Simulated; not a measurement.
## How much do the gradients of C₃N₄ depend on the method?

Cell: a Materials Project structure (computed, not necessarily an observed phase), taken as it stands.

Space group Cmcm (No. 63); a = 7.1350, b = 12.3534, c = 7.1376 Å.

```
site  Wyckoff  site symmetry       x       y       z
  C1       8g            ..m  0.6789  0.9999  0.2500
  C2       8g            ..m  0.8313  0.8367  0.2500
  C3       4c            m2m  0.5000  0.5055  0.2500
  C4       4c            m2m  0.5000  0.1793  0.2500
 N13       4c            m2m  0.5000  0.0598  0.2500
 N14       8g            ..m  0.8371  0.0580  0.2500
 N15       8g            ..m  0.6711  0.8922  0.2500
 N16       4c            m2m  0.5000  0.3929  0.2500
 N17       8g            ..m  0.3343  0.2292  0.2500
```

One atom of each set is listed; the run and its k-mesh use a cell of 28 atoms with edges of 7.13, 7.13, 7.14 Å.

First run. The numbers come from a DFT calculation (PBE, plane waves and PAW, scalar-relativistic, 420 eV cutoff, Γ-centred 5×5×4 k-points, Fermi–Dirac smearing 0.02 eV).

```tsv
site	V_zz (10²¹ V/m²)	η
C1	-2.02	0.57
C2	-2.59	0.33
C3	-2.56	0.34
C4	-2.08	0.54
N13	-8.30	0.02
N14	-9.33	0.29
N15	-9.42	0.27
N16	-2.81	0.05
N17	-9.45	0.25
```

Second run. The same atoms and settings, except that the functional is r2SCAN and the cutoff is 500 eV.

Question: Given the first result, estimate the second.

Answer: 

| site | V_zz | η | change of V_zz |
| --- | --- | --- | --- |
| C1 | -2.25 | 0.72 | -0.23 |
| C2 | -2.86 | 0.44 | -0.27 |
| C3 | -2.83 | 0.45 | -0.27 |
| C4 | -2.31 | 0.68 | -0.23 |
| N13 | -8.68 | 0.02 | -0.38 |
| N14 | -9.54 | 0.31 | -0.21 |
| N15 | -9.63 | 0.29 | -0.21 |
| N16 | -2.93 | 0.05 | -0.12 |
| N17 | -9.66 | 0.28 | -0.21 |

The largest change of V_zz is on N13, from -8.30 to -8.68. In per cent, |V_zz| changes by +11 on C, +2 to +5 on N (all sites that start above 0.5).

For the second run: At this cell the principal stresses reach 6 GPa in size with r2SCAN, which can matter for small gradients. The largest force is 0.4 eV/Å, so the atoms aren't at the calculated equilibrium and relaxing them would move these values.

Timing: of two timed runs behind this (inputs of 28 atoms), the shorter took 46 s of wall time and the longer 70 s, on one thread of Intel Xeon 6975P-C (Granite Rapids). Launch command: `dft run input.yaml --threads 1 --pin off --max-ram 2560MiB --backend cpu --events-out ev --progress --plain --runs-dir out`. The hosts were shared, and the program was a development build.
